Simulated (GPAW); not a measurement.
# Si (Fd-3m) in GPAW: a series of runs, part 2 of 2

GPAW 26.7.0. Earlier steps stand in the parts before.

**6. Relaxation of the atoms, PBE (strain = 0.01)**

The input, run.py:

```python
from ase.io import read, write
from ase.optimize import BFGS
from gpaw import GPAW, PW

atoms = read('Si.xyz')

calc = GPAW(mode=PW(600),
            xc='PBE',
            kpts={'size': (8, 8, 8), 'gamma': True},
            occupations={'name': 'fermi-dirac', 'width': 0.05},
            nbands=11,
            convergence={'density': 1e-05, 'forces': 0.0001},
            maxiter=150,
            txt='gpaw.txt')
atoms.calc = calc
opt = BFGS(atoms, trajectory='relax.traj', logfile='-')
done = opt.run(fmax=0.02, steps=60)
calc.write('gs.gpw')
write('result.traj', atoms)
print('Converged:', done)
print('Cell:', atoms.cell.cellpar().round(4))
print('Volume:', round(atoms.get_volume(), 4))
print(atoms.get_scaled_positions().round(5))
```

The input, Si.xyz:

```xyz
2
Lattice="0.0000000000 2.7218511865 2.7218511865 2.7490696984 0.0000000000 2.7218511865 2.7490696984 2.7218511865 0.0000000000" Properties=species:S:1:pos:R:3 pbc="T T T"
Si     2.7490696984      2.7218511865      2.7218511865
Si     4.1236045476      4.0827767798      4.0827767798
```

Potentials or basis: GPAW PAW data sets (gpaw-data 1.2.1), pw.

On the command line:

```sh
> OMP_NUM_THREADS=1 python run.py
```

gpaw.txt:

```text
__  _  _
 | _ |_)|_||  |
 |__||  | ||/\| - 26.7.0

Input parameters:
  mode=PW(ecut=600.0),
  convergence={'density': 1e-05, 'forces': 0.0001},
  kpts=MonkhorstPack(size=(8, 8, 8), gamma=True),
  maxiter=150,
  nbands=11,
  occupations=Occupations(name='fermi-dirac', width=0.05),
  xc=XC(name='PBE')

Diagonalizing LCAO Hamiltonian
Converting LCAO to pw mode

           Si

       Si

Atoms  # Å, Bohr magnetons
|   | symbol |        x |        y |        z |    initial magnetic moments |
|---|--------|----------|----------|----------|-----------------------------|
| 0 |     Si | 2.749070 | 2.721851 | 2.721851 | ( 0.0000,  0.0000,  0.0000) |
| 1 |     Si | 4.123605 | 4.082777 | 4.082777 | ( 0.0000,  0.0000,  0.0000) |

Unit cell  # Å
| periodic |        x |        y |        z |  lengths |    angles |
|----------|----------|----------|----------|----------|-----------|
|      yes | 0.000000 | 2.721851 | 2.721851 | 3.849279 | 59.670307 |
|      yes | 2.749070 | 0.000000 | 2.721851 | 3.868573 | 60.164846 |
|      yes | 2.749070 | 2.721851 | 0.000000 | 3.868573 | 60.164846 |

Number of symmetries: 8
Symmetry operations  # r_c * U_cc + t_c -> r_c
|   | kind |            matrix            |
|---|------|------------------------------|
| 0 |  E   |  1, 0, 0,  0, 1, 0,  0, 0, 1 |
| 1 |  σ   |  1, 0, 0,  0, 0, 1,  0, 1, 0 |
| 2 |  C2  |  0, 1,-1,  1, 0,-1,  0, 0,-1 |
| 3 |  S4  |  0, 1,-1,  0, 0,-1,  1, 0,-1 |
| 4 |  S4  |  0,-1, 1,  1,-1, 0,  0,-1, 0 |
| 5 |  C2  |  0,-1, 1,  0,-1, 0,  1,-1, 0 |
| 6 |  σ   | -1, 0, 0, -1, 1, 0, -1, 0, 1 |
| 7 |  C2  | -1, 0, 0, -1, 0, 1, -1, 1, 0 |

BZ-sampling:
  Number of BZ points: 512
  Number of IBZ points: 59

  Monkhorst-Pack size: [8, 8, 8]
  Monkhorst-Pack shift: [0.0625, 0.0625, 0.0625]

K-points  # in reciprocal-cell coordinates
|     |                                coordinates |     weight |
|-----|--------------------------------------------|------------|
|   0 | (  0.00000000,   0.00000000,   0.00000000) | 0.00195312 |
|   1 | (  0.00000000,   0.12500000,   0.12500000) | 0.00390625 |
|   2 | (  0.00000000,   0.25000000,   0.25000000) | 0.00390625 |
|   3 | (  0.00000000,   0.37500000,   0.37500000) | 0.00390625 |
|   4 | (  0.00000000,   0.50000000,   0.50000000) | 0.00195312 |
|   5 | (  0.12500000,   0.12500000,   0.00000000) | 0.00781250 |
|   6 | (  0.12500000,   0.12500000,   0.12500000) | 0.01562500 |
|   7 | (  0.12500000,   0.25000000,   0.12500000) | 0.01562500 |
|   8 | (  0.12500000,   0.25000000,   0.25000000) | 0.01562500 |
|   9 | (  0.12500000,   0.37500000,   0.25000000) | 0.01562500 |
| ... |                                            |            |
|  58 | (  0.50000000,   0.50000000,   0.50000000) | 0.00781250 |

Plane wave coefficients: 1379
Cutoff: 600.0 eV

Spin-components: 1 (collinear spins)
Bands:           11
Projectors:      10
Spin-degeneracy: 2
Datatype:        complex128

Parallelization:
  kpt:    1
  domain: 1
  band:   1

Density:
  Valence electrons: 8.0
  Components: 1
  Grid points: [24 24 24]
  Charge: 0.0  # |e|

Potential:
  Grid points: [24 24 24]

species:
  Si:
    name:    Silicon
    Z:       14.0
    valence: 4
    core:    10
    charge:  0.0  # [|e|]
    compensation charges:
      type: gauss
      rc: 0.33  # [Å]
      lmax: 2
    cutoffs:
      filter: 1.86  # [Å]
      core: 2.06  # [Å]
    projectors
    | kind |    occ | energy [eV] | rcut [Å] |
    |------|--------|-------------|----------|
    |   3s |  2.000 |     -10.812 |    1.058 |
    |   3p |  2.000 |      -4.081 |    1.058 |
    |    s |        |      16.399 |    1.058 |
    |    p |        |      23.130 |    1.058 |
    |    d |        |       0.000 |    1.058 |

    Using partial waves for Si as LCAO basis

Reference energy: -15772.688500  # eV

eigensolver:
  PPCG
  Converge bands: occupied
  niter=2

density mixing:
  MSR1-Mixer
  Pratt-step length: 0.05
  Maximum mixing coefficient: 0.75
  Old densities: 10
  SVD Regularization: 0.005
  Good broyden scale: 1.0
  Trust region scale: 1.0
  Backstep threshold: 4.0
  History deletion threshold: 6.0
  Fourier metric: weight=20.0, sigma=0.015

occupation numbers:
  Fermi-Dirac:
    width: 0.0500  # eV

poisson solver:
  ecut: 4800.0  # eV

xc functional:
  name: PBE with 2 nearest neighbor stencil

convergence criteria:
- Maximum integral of absolute [dens]ity change: 1e-05 electrons / valence electron
- Maximum change in the atomic [forces] across last 2 cycles: 0.0001 eV/Ang OR
Maximum error relative to the maximum force is below inf
- Maximum [total energy] change in last 3 cyles: 0.0005 eV / valence electron
- Maximum integral of absolute [eigenst]ate change: 4e-08 eV^2 / valence electron
maximum number of iterations: 150

SCF iterations
|iter     | |      energy | eigst |  dens |force |
|---------|-|-------------|-------|-------|------|
|iter:   1| |  -10.883654 | -0.08 |       |      |
|iter:   2| |  -10.875161 | -2.52 | -0.81 |      |
|iter:   3| |  -10.794766 | -2.27 | -0.84 |      |
|iter:   4| |  -10.794443 | -3.19 | -1.45 |      |
|iter:   5| |  -10.794568c| -5.07 | -2.35 |      |
|iter:   6| |  -10.794575c| -6.63 | -3.26 |      |
|iter:   7| |  -10.794577c| -7.55c| -3.69 |      |
|iter:   8| |  -10.794577c| -8.26c| -4.86 |      |
|iter:   9| |  -10.794577c| -8.77c| -5.31c|      |
|iter:  10| |  -10.794577c| -9.92c| -6.31c|-16.47c|

Converged in 10 steps
Energy contributions relative to reference atoms: (reference = -15772.688500)

Energy contributions:
  Kinetic:          13.911299
  Coulomb:         -12.349890
  Zero:             -0.023644
  External:          0.000000
  Xc:              -12.332329
  Entropy:          -0.000027
  Spinorbit:         0.000000
  ----------------------------
  Free energy:     -10.794590
  Extrapolated:    -10.794577

dipole moment: (3.556181, 3.520971, 3.520971)  # |e|*Ang

Fermi level: 5.449
Eigenvalues  # (at kpt = [0.000, 0.000, 0.000])
| band index |      eig [eV] | occ [0-2] |
|------------|---------------|-----------|
|          0 |        -6.698 |     2.000 |
|          1 |         5.104 |     1.998 |
|          2 |         5.174 |     1.992 |
|          3 |         5.174 |     1.992 |
|          4 |         7.690 |     0.000 |
|          5 |         7.690 |     0.000 |
|          6 |         7.727 |     0.000 |
|          7 |         8.314 |     0.000 |
|          8 |        12.769 |     0.000 |
|          9 |        12.949 |     0.000 |
|         10 |        13.066 |     0.000 |

Gap: 0.588 eV
Transition (v -> c):
  (s=0, k=0, n=3, [0.00, 0.00, 0.00]) -> (s=0, k=35, n=4, [0.38, 0.38, 0.00])
Direct/indirect transitions are different
Direct gap: 2.516 eV
Transition at: (s=0, k=0, n=3, [0.00, 0.00, 0.00])

Forces  # eV/Ang
|       x |        y |        z |
|---------|----------|----------|
| 0.00000 |  0.00000 |  0.00000 |  # Si   0
| 0.00000 | -0.00000 | -0.00000 |  # Si   1

# Writing to gs.gpw (mode='')
```

stdout:

```text
Step          Energy          fmax
BFGS:    0      -10.794590        0.000000
Converged: True
Cell: [ 3.8493  3.8686  3.8686 59.6703 60.1648 60.1648]
Volume: 40.7328
[[0.5  0.5  0.5 ]
 [0.75 0.75 0.75]]
```

Results:

| Property | Result |
| --- | --- |
| Free energy | -10.7946 eV |
| Band gap on the k mesh | 0.59 eV, indirect (least direct gap 2.52 eV) |

Final structure:
```xyz
2
Lattice="0.0000 2.7219 2.7219 2.7491 0.0000 2.7219 2.7491 2.7219 0.0000" Properties=species:S:1:pos:R:3 pbc="T T T"
Si    2.7491    2.7219    2.7219
Si    4.1236    4.0828    4.0828
```

Caveat: the density grid can change from cell to cell, which puts small steps into energies and stress; the relaxation stopped at its first step, so nothing moved; the real-space grid changes only in steps as the cell moves. A k mesh can miss the band edges.
